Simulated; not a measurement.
YSb:

```
Sb Y
1.0
     0.00000    3.09500    3.09500
     3.09500    0.00000    3.09500
     3.09500    3.09500    0.00000
Sb Y
1 1
Direct
  0.00000 0.00000 0.00000
  0.50000 0.50000 0.50000
```

Base run:

| Property | Result |
| --- | --- |
| Program | unnamed code |
| Functional | LDA |
| Potentials or basis | all-electron LAPW, scalar-relativistic |
| Cutoff | 182 eV |
| Density cutoff | 727 eV |
| Basis error allowed | 0.001 eV/atom |
| k mesh | 8 × 8 × 8 |
| Occupations | fermi-dirac, width 0.05 eV |
| Spin | no spin polarisation |

Its results: pressure -3.9 GPa.

**Question.** The run is repeated on the same cell with these changes: functional from LDA to BLYP. What comes out?

**Answer.** Pressure 3.5 GPa.

BLYP binds less tightly than LDA, so the same cell stands under more pressure.

Not every run made on this cell is shown here.

Wall-clock times with 2 atoms in the input: LDA band structure, 8.5 s; BLYP band structure, 8.8 s. They ran on one thread of Arm Neoverse V2. Each time covers all that its run computed. The hosts were shared, and the program was a development build.
